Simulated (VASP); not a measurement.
# AlP: relaxation with set parts of the cell free, by dispersion and free to move

AlP, P1 (no. 1), 8 atoms in the cell.

| Dispersion | Free to move | Volume (Å³/atom) | Pressure in a fresh run at the final cell (GPa) | Pressure printed at the end of the relaxation (GPa) | Ionic steps, all stages | Electronic steps, all stages |
|---|---|---|---|---|---|---|
| none | atoms | 20.574 | 1.19 | 1.19 | 11 | 89 |
| none | atoms, shape and volume | 20.869 | -0.03 | -0.03 | 14 | 106 |
| none | atoms and shape at fixed volume | 20.574 | 1.19 | 1.19 | 14 | 106 |
| none | shape alone | 20.574 | 1.29 | 1.29 | 9 | 67 |
| none | shape and volume | 20.887 | 0.00 | 0.01 | 11 | 79 |
| none | volume alone | 20.890 | 0.01 | 0.01 | 5 | 59 |
| none | atoms and volume | 20.861 | 0.00 | 0.00 | 14 | 96 |
| none | atoms and the z components of the lattice | 20.782 | 0.32 | 0.32 | 11 | 89 |
| none | atoms and the x and y components of the lattice | 20.815 | 0.19 | 0.19 | 14 | 103 |
| none | atoms and the y and z components of the lattice | 20.814 | 0.19 | 0.19 | 15 | 106 |
| D3(BJ) | atoms | 20.574 | -1.41 | -1.41 | 11 | 89 |
| D3(BJ) | atoms, shape and volume | 20.240 | 0.00 | 0.00 | 15 | 108 |
| D3(BJ) | atoms and shape at fixed volume | 20.574 | -1.41 | -1.41 | 14 | 106 |
| D3(BJ) | atoms and volume | 20.244 | -0.02 | -0.02 | 14 | 107 |
| D3(BJ) | atoms and the z components of the lattice | 20.363 | -0.54 | -0.55 | 12 | 94 |
| D3(BJ) | atoms and the x and y components of the lattice | 20.267 | -0.12 | -0.12 | 14 | 103 |
| D3(BJ) | atoms and the y and z components of the lattice | 20.268 | -0.13 | -0.13 | 17 | 120 |

Limits: the start was distorted on purpose (random strain, atoms moved at random), so the space group given is the start's and not the crystal's.

## Input of the first row

INCAR.step1:
```
SYSTEM = AlP
PREC     = Accurate       ! precision mode
ENCUT    = 350            ! plane-wave cutoff, eV
EDIFF    = 1E-6           ! SCF threshold, eV
ISMEAR   = 0              ! smearing method
SIGMA    = 0.05           ! smearing width, eV
LREAL    = .FALSE.        ! projectors in reciprocal space
LASPH    = .TRUE.         ! aspherical terms in the spheres
NELM     = 100            ! most SCF steps
ALGO     = Normal         ! electronic algorithm
LWAVE    = .FALSE.        ! write WAVECAR
LCHARG   = .FALSE.        ! write CHGCAR
IBRION   = 2              ! ionic algorithm
NSW      = 80             ! ionic steps
ISIF     = 2              ! what is computed and relaxed
EDIFFG   = -0.01          ! ionic threshold
POTIM    = 0.5            ! step
ISYM     = 0            
KPAR     = 4             
```

INCAR.step3, as INCAR.step1 but for:
```
- IBRION = 2
- NSW = 80
- EDIFFG = -0.01
- POTIM = 0.5
+ NSW = 0
```

KPOINTS:
```
k-points
0
Gamma
  3 3 3
```

POSCAR.step1:
```
AlP
1.0
    5.4698380000     -0.0131240000     -0.0056290000
   -0.0131240000      5.5003510000      0.0280040000
   -0.0056290000      0.0280040000      5.4708730000
P Al
4 4
Direct
    0.2554650000      0.2535190000      0.2507570000
    0.2414950000      0.7542290000      0.7517400000
    0.7479870000      0.2514820000      0.7510470000
    0.7550300000      0.7467980000      0.2525900000
   -0.0037030000     -0.0048230000     -0.0061280000
    0.0076110000      0.4968940000      0.4954790000
    0.4959120000     -0.0056220000      0.4980270000
    0.5002020000      0.5075230000      0.0064880000
```

POSCAR.step3:
```
AlP
1.0
    5.4698380000     -0.0131240000     -0.0056290000
   -0.0131240000      5.5003510000      0.0280040000
   -0.0056290000      0.0280040000      5.4708730000
P Al
4 4
Direct
    0.2492634532      0.2500840099      0.2502811753
    0.2492049021      0.7501100983      0.7503597553
    0.7491950411      0.2501163521      0.7503791713
    0.7492449188      0.7501926137      0.2503222338
    0.0006926346      0.9998745764      0.9996502717
    0.0008518337      0.4998539190      0.4996811315
    0.5007666387      0.9997970092      0.4996530269
    0.5007795777      0.4999714215      0.9996732342
```

Commands (each step's output is kept before the next begins):
```
cat potpaw_PBE.64/P/POTCAR potpaw_PBE.64/Al/POTCAR > POTCAR
cp INCAR.step1 INCAR
cp POSCAR.step1 POSCAR
mpirun -np 4 vasp_std > vasp.out
cp CONTCAR POSCAR
mpirun -np 4 vasp_std > vasp.out
cp CONTCAR POSCAR
cp INCAR.step3 INCAR
cp POSCAR.step3 POSCAR
mpirun -np 4 vasp_std > vasp.out
```

Changes of the last row against the first:
```
(step 1)
- NSW = 80
- ISIF = 2
+ GGA = PE
+ IVDW = 12
+ NSW = 60
+ ISIF = 3
+ LATTICE_CONSTRAINTS = .FALSE. .TRUE. .TRUE.
(step 2)
- NSW = 80
- ISIF = 2
+ GGA = PE
+ IVDW = 12
+ NSW = 60
+ ISIF = 3
+ LATTICE_CONSTRAINTS = .FALSE. .TRUE. .TRUE.
(step 3)
+ GGA = PE
+ IVDW = 12
```

VASP 6.6.1 took 74 s on 4 cores (Intel Xeon 6975P-C (Granite Rapids)), a shared host.
